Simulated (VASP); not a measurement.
# MgSi (P4/mmm) in VASP: a series of runs

One crystal, MgSi, is run at these levels: BLYP+D4, BLYP, PBEsol; tasks: relaxation of cell and atoms.

Everything below comes from runs of VASP 6.6.1. Logs are shortened: lines on timing, memory, paths and dates and some standing lists are left out, and cuts for length are marked.

## (1) The structure

Symmetry: P4/mmm, No. 123, tetragonal system. The conventional cell has a = 2.908 Å, b = 2.908 Å, c = 4.103 Å, α = 90.00°, β = 90.00°, γ = 90.00°. Si (site symmetry 4/mmm) is surrounded by 8 Mg at 2.90 Å and 4 Si at 2.91 Å. Mg (site symmetry 4/mmm) has 8 Si at 2.90 Å and 4 Mg at 2.91 Å as nearest neighbours.

The cell comes from a database or a generator and needn't be the stable form of this composition.

## (2) Relaxation of cell and atoms, BLYP+D4

Contents of INCAR:

```
PREC = Accurate
ENCUT = 600
EDIFF = 1E-6
ISMEAR = -1
SIGMA = 0.05
LREAL = False
LASPH = True
NELM = 60
ALGO = Fast
ISIF = 3
LWAVE = False
LCHARG = False
GGA = B5
ALDAX = 1.0
AGGAX = 1.0
AGGAC = 1.0
ALDAC = 0.0
IVDW = 13
VDW_S6 = 1.0
VDW_S8 = 2.34076671
VDW_A1 = 0.44488865
VDW_A2 = 4.0933009
IBRION = 2
NSW = 40
EDIFFG = -0.01
```

Contents of KPOINTS:

```
regular mesh
0
Gamma
  9 9 7
```

Contents of POSCAR:

```
MgSi
1.0
    2.9083940000      0.0000000000      0.0000000000
    0.0000000000      2.9083940000      0.0000000000
    0.0000000000      0.0000000000      4.1034270000
Si Mg
1 1
Direct
    0.5000000000      0.5000000000      0.5000000000
    0.0000000000      0.0000000000      0.0000000000
```

Potentials or basis: VASP PAW PBE potentials, release 64 (Si, Mg).

Run with:

```
cat potpaw_PBE.64/Si/POTCAR potpaw_PBE.64/Mg/POTCAR > POTCAR
mpirun -np 1 vasp_std > vasp.out
```

OUTCAR:

```text
PREC = Accurate
   ENCUT = 600
   EDIFF = 1E-6
   ISMEAR = -1
   LREAL = False
   LASPH = True
   NELM = 60
   ISIF = 3
   GGA = B5
   IVDW = 13
   IBRION = 2
   NSW = 40
   EDIFFG = -0.01

 ion  position               nearest neighbor table
   1  0.500  0.500  0.500-   2 2.90   2 2.90   2 2.90   2 2.90   2 2.90   2 2.90   2 2.90   2 2.90

   2  0.000  0.000  0.000-   1 2.90   1 2.90   1 2.90   1 2.90   1 2.90   1 2.90   1 2.90   1 2.90

  LATTYP: Found a simple tetragonal cell.
 ALAT       =     2.9083940000
 C/A-ratio  =     1.4108910278

  Lattice vectors:

 A1 = (   2.9083940000,   0.0000000000,   0.0000000000)
 A2 = (   0.0000000000,   2.9083940000,   0.0000000000)
 A3 = (   0.0000000000,   0.0000000000,   4.1034270000)

Analysis of symmetry for initial positions (statically):
=====================================================================
 Subroutine PRICEL returns:
 Original cell was already a primitive cell.

 Routine SETGRP: Setting up the symmetry group for a
 simple tetragonal supercell.

 Subroutine GETGRP returns: Found 16 space group operations
 (whereof 16 operations were pure point group operations)
 out of a pool of 16 trial point group operations.

The static configuration has the point symmetry D_4h.

Analysis of symmetry for dynamics (positions and initial velocities):
=====================================================================
 Subroutine PRICEL returns:
 Original cell was already a primitive cell.

 Routine SETGRP: Setting up the symmetry group for a
 simple tetragonal supercell.

 Subroutine GETGRP returns: Found 16 space group operations
 (whereof 16 operations were pure point group operations)
 out of a pool of 16 trial point group operations.

The dynamic configuration has the point symmetry D_4h.

 Subroutine INISYM returns: Found 16 space group operations
 (whereof 16 operations are pure point group operations),
 and found     1 'primitive' translations

----------------------------------------------------------------------------------------

                                     Primitive cell

  volume of cell :      34.7099

  direct lattice vectors                    reciprocal lattice vectors
     2.908394000  0.000000000  0.000000000     0.343832369  0.000000000  0.000000000
     0.000000000  2.908394000  0.000000000     0.000000000  0.343832369  0.000000000
     0.000000000  0.000000000  4.103427000     0.000000000  0.000000000  0.243698743

  length of vectors
     2.908394000  2.908394000  4.103427000     0.343832369  0.343832369  0.243698743

  position of ions in fractional coordinates (direct lattice)
     0.500000000  0.500000000  0.500000000
     0.000000000  0.000000000  0.000000000

  ion indices of the primitive-cell ions
   primitive index   ion index
                 1           1
                 2           2

----------------------------------------------------------------------------------------

 KPOINTS: regular mesh

Automatic generation of k-mesh.
 Grid dimensions read from file:
 generate k-points for:    9    9    7

 Generating k-lattice:

  Cartesian coordinates                     Fractional coordinates (reciprocal lattice)
     0.038203597  0.000000000  0.000000000     0.111111111  0.000000000  0.000000000
     0.000000000  0.038203597  0.000000000     0.000000000  0.111111111  0.000000000
     0.000000000  0.000000000  0.034814106     0.000000000  0.000000000  0.142857143

  Length of vectors
     0.038203597  0.038203597  0.034814106

  Shift w.r.t. Gamma in fractional coordinates (k-lattice)
     0.000000000  0.000000000  0.000000000

 Subroutine IBZKPT returns following result:
 ===========================================

 Found     60 irreducible k-points:

 Following reciprocal coordinates:
            Coordinates               Weight
  0.000000  0.000000  0.000000      1.000000
  0.111111  0.000000  0.000000      4.000000
  0.222222  0.000000  0.000000      4.000000
  0.333333  0.000000  0.000000      4.000000
  0.444444  0.000000  0.000000      4.000000
  0.111111  0.111111  0.000000      4.000000
[... 16 lines left out ...]
  0.333333  0.111111  0.142857     16.000000
  0.444444  0.111111  0.142857     16.000000
 [... further k-points ...]
   k-points           NKPTS =     60   k-points in BZ     NKDIM =     60   number of bands    NBANDS=      7
   number of dos      NEDOS =    301   number of ions     NIONS =      2
   total plane-waves  NPLWV =  20736
   dimension x,y,z NGX =    24 NGY =   24 NGZ =   36
   dimension x,y,z NGXF=    48 NGYF=   48 NGZF=   72
   ions per type =               1   1
   NGX,Y,Z   is equivalent  to a cutoff of  13.72, 13.72, 14.59 a.u.
   NGXF,Y,Z  is equivalent  to a cutoff of  27.44, 27.44, 29.17 a.u.
 SYSTEM =  unknown system
   PREC   = accura    normal or accurate (medium, high low for compatibility)
   ISTART =      0    job   : 0-new  1-cont  2-samecut
   ICHARG =      2    charge: 1-file 2-atom 10-const
   ISPIN  =      1    spin polarized calculation?
   LNONCOLLINEAR =      F non collinear calculations
   LSORBIT =      F    spin-orbit coupling
   LASPH  =      T    aspherical Exc in radial PAW
   ENCUT  =  600.0 eV  44.10 Ry    6.64 a.u.   5.81  5.81  8.20*2*pi/ulx,y,z
   NELM   =     60;   NELMIN=  2; NELMDL= -5     # of ELM steps
   EDIFF  = 0.1E-05   stopping-criterion for ELM
   LREAL  =      F    real-space projection
   EDIFFG = -.1E-01   stopping-criterion for IOM
   NSW    =     40    number of steps for IOM
   IBRION =      2    ionic relax: 0-MD 1-quasi-New 2-CG
   NFREE  =      1    steps in history (QN), initial steepest desc. (CG)
   ISIF   =      3    stress and relaxation
   ISYM   =      2    0-nonsym 1-usesym 2-fastsym
   POTIM  = 0.5000    time-step for ionic-motion
   TEBEG  =    0.0;   TEEND  =   0.0 temperature during run
   PSTRESS=    0.0 pullay stress
   NELECT =       6.0000    total number of electrons
   NUPDOWN=      -1.0000    fix difference up-down
   EMIN   =  10.00;   EMAX   =-10.00  energy-range for DOS
   EFERMI =   0.00;   METHOD = LEGACY
   ISMEAR =    -1;   SIGMA  =   0.05  broadening in eV -4-tet -1-fermi 0-gaus
   EFERMI_NEDOS =   21; number of points for ismear=-14 and -15
   IALGO  =     68    algorithm
   IMIX   =      4    mixing-type and parameters
     AMIX     =   0.40;   BMIX     =  1.00
     AMIX_MAG =   1.60;   BMIX_MAG =  1.00
  volume/ion in A,a.u.               =      17.35       117.12
  Fermi-wavevector in a.u.,A,eV,Ry     =   0.911957  1.723348 11.315488  0.831665
  Thomas-Fermi vector in A             =   2.036296
   LORBIT       =      0    0 simple, 1 ext, 2 COOP (PROOUT), +10 PAW based schemes
   GGA     = B5    functional components
   LHFCALC =     F    Hartree Fock is set to
   AEXX    =    0.0000 exact exchange contribution
   IVDW    =    13    specifies the selected vdW correction
   LEPSILON=     F    determine dielectric tensor
   LRPA    =     F    only Hartree local field effects (RPA)
 conjugate gradient relaxation of ions
 non-spin polarized calculation
 RMM-DIIS sequential band-by-band and
  energy-cutoff  :      600.00
  volume of cell :       34.71
 maximum number of plane-waves:      1176
 NGX is ok and might be reduce to    24
   NGX = 11   NGY = 11   NGZ = 17

--------------------------------------- Ionic step        1  -------------------------------------------

 number of electron       6.0000000 magnetization

 Free energy of the ion-electron system (eV)
  ---------------------------------------------------
  ext. energy  EPLUGINS =         0.00000000
  ---------------------------------------------------
  free energy    TOTEN  =        -5.03780699 eV

  energy without entropy =       -5.03051577  energy(sigma->0) =       -5.03416138

------------------------ aborting loop because EDIFF is reached ----------------------------------------

  DFT-D4 for vdW energy calculation

  Edisp (eV):   -0.84855

  FORCE on cell =-STRESS in cart. coord.  units (eV):
  Direction    XX          YY          ZZ          XY          YZ          ZX
  --------------------------------------------------------------------------------------
  -------------------------------------------------------------------------------------
  Total       0.43279     0.43279    -1.42881     0.00000     0.00000    -0.00000
  in kB      19.97703    19.97703   -65.95275     0.00000     0.00000    -0.00000
  external pressure =       -8.67 kB  Pullay stress =        0.00 kB

 VOLUME and BASIS-vectors are now :
 -----------------------------------------------------------------------------
  energy-cutoff  :      600.00
  volume of cell :       34.71
      direct lattice vectors                 reciprocal lattice vectors
     2.908394000  0.000000000  0.000000000     0.343832369  0.000000000  0.000000000
     0.000000000  2.908394000  0.000000000     0.000000000  0.343832369  0.000000000
     0.000000000  0.000000000  4.103427000     0.000000000  0.000000000  0.243698743
[... 241 lines left out ...]
 POSITION                                       TOTAL-FORCE (eV/Angst)
 -----------------------------------------------------------------------------------
      1.49703      1.49703      1.93089        -0.000000     -0.000000      0.000000
      0.00000      0.00000      0.00000         0.000000      0.000000      0.000000
 -----------------------------------------------------------------------------------
    total drift:                               -0.000000     -0.000000     -0.000000

  FREE ENERGIE OF THE ION-ELECTRON SYSTEM (eV)
  ---------------------------------------------------
  free  energy   TOTEN  =        -5.9420936274 eV

  energy  without entropy=       -5.9344043557  energy(sigma->0) =       -5.93824899

--------------------------------------- Ionic step        8  -------------------------------------------

 number of electron       6.0000000 magnetization

 Free energy of the ion-electron system (eV)
  ---------------------------------------------------
  ext. energy  EPLUGINS =         0.00000000
  ---------------------------------------------------
  free energy    TOTEN  =        -5.08956034 eV

  energy without entropy =       -5.08197829  energy(sigma->0) =       -5.08576931

 E-fermi :   6.4284     XC(G=0):  -9.3314

 val. band max:        6.4252158444   @ k =   0.4444   0.4444   0.2857
 cond. band min:       6.5235738354   @ k =   0.2222   0.2222   0.1429
 fundamental gap:      0.0983579909
 Fermi energy:         6.4284239879

 k-point     1 :       0.0000    0.0000    0.0000
  band No.  band energies     occupation
      1      -4.5531      2.00000
      2       4.5788      2.00000
      3       6.8558      0.00039
      4      10.0862      0.00000
      5      10.0862      0.00000
      6      11.6212      0.00000
      7      14.0505      0.00000

 k-point     2 :       0.1111    0.0000    0.0000
  band No.  band energies     occupation
      1      -4.3594      2.00000
      2       4.7450      2.00000
      3       7.0523      0.00001
      4       7.9450      0.00000
      5      10.2359      0.00000
      6      12.7089      0.00000
      7      15.4906      0.00000
[... 201 lines left out ...]
 k-point    23 :       0.3333    0.1111    0.1429
  band No.  band energies     occupation
      1      -2.5205      2.00000
      2       3.2303      2.00000
      3       4.7957      2.00000
      4       9.5621      0.00000
      5      10.2261      0.00000
      6      10.9699      0.00000
      7      15.4576      0.00000

 k-point    24 :       0.4444    0.1111    0.1429
  band No.  band energies     occupation
      1      -1.4592      2.00000
      2       1.4395      2.00000
      3       5.7079      2.00000
      4       8.9559      0.00000
      5      10.3189      0.00000
      6      11.6001      0.00000
      7      14.1516      0.00000

 [... further k-points ...]

------------------------ aborting loop because EDIFF is reached ----------------------------------------

  DFT-D4 for vdW energy calculation

  Edisp (eV):   -0.85267

  FORCE on cell =-STRESS in cart. coord.  units (eV):
  Direction    XX          YY          ZZ          XY          YZ          ZX
  --------------------------------------------------------------------------------------
  -------------------------------------------------------------------------------------
  Total      -0.00013    -0.00013    -0.00700     0.00000     0.00000     0.00000
  in kB      -0.00597    -0.00597    -0.32314     0.00000     0.00000     0.00000
  external pressure =       -0.11 kB  Pullay stress =        0.00 kB

 VOLUME and BASIS-vectors are now :
 -----------------------------------------------------------------------------
  energy-cutoff  :      600.00
  volume of cell :       34.68
      direct lattice vectors                 reciprocal lattice vectors
     2.992718445  0.000000000 -0.000000000     0.334144364 -0.000000000 -0.000000000
     0.000000000  2.992718445  0.000000000    -0.000000000  0.334144364 -0.000000000
     0.000000000  0.000000000  3.872487772     0.000000000 -0.000000000  0.258231932

 POSITION                                       TOTAL-FORCE (eV/Angst)
 -----------------------------------------------------------------------------------
      1.49636      1.49636      1.93624        -0.000000     -0.000000      0.000000
      0.00000      0.00000      0.00000         0.000000      0.000000      0.000000
 -----------------------------------------------------------------------------------
    total drift:                               -0.000000     -0.000000     -0.000000

  FREE ENERGIE OF THE ION-ELECTRON SYSTEM (eV)
  ---------------------------------------------------
  free  energy   TOTEN  =        -5.9422288192 eV

  energy  without entropy=       -5.9346467618  energy(sigma->0) =       -5.93843779

 reached required accuracy - stopping structural energy minimisation
```

Run time: 58 s. Hardware: 1 thread of Intel Xeon 6975P-C (Granite Rapids), shared host; peak memory 0.16 GiB.

Results:

| Quantity | Value |
| --- | --- |
| Free energy | -5.9422 eV |
| Relaxed volume | 17.34 Å³/atom |
| Relaxed cell | a = 2.993 Å, b = 2.993 Å, c = 3.872 Å, α = 90.00°, β = 90.00°, γ = 90.00° |
| Space group after relaxing (to 0.05 Å) | P4/mmm (No. 123) |
| Energy gained by relaxing | 27.9 meV/atom |
| Ionic steps | 8 |
| Pressure after relaxing | 0.0 GPa |
| Band gap on the k mesh | none (metal or under the smearing width) |
| Dispersion energy per atom | -0.426 eV |

The path:
| step | energy change (eV) | largest force (eV/Å) | pressure (GPa) | volume (Å³) |
| --- | --- | --- | --- | --- |
| 1 | 0.0000 | 0.0000 | -0.87 | 34.71 |
| 2 | -0.0405 | 0.0000 | 0.34 | 34.22 |
| 3 | -0.0512 | 0.0000 | 1.69 | 33.77 |
| 4 | -0.0516 | 0.0000 | 1.44 | 33.85 |
| 5 | -0.0516 | 0.0000 | 1.51 | 33.83 |
| 6 | -0.0557 | 0.0000 | 0.08 | 34.66 |
| 7 | -0.0557 | 0.0000 | 0.14 | 34.62 |
| 8 | -0.0559 | 0.0000 | -0.01 | 34.68 |

Final structure:
```
Si Mg
1.0
     2.99272    0.00000    0.00000
     0.00000    2.99272    0.00000
     0.00000    0.00000    3.87249
Si Mg
1 1
Direct
  0.50000 0.50000 0.50000
  0.00000 0.00000 0.00000
```

Caveat: the PAW data sets were made with another functional, which shifts forces and pressure a little; pairwise dispersion overbinds metals, which lowers pressure and volume.

[end of part 1 of 2]
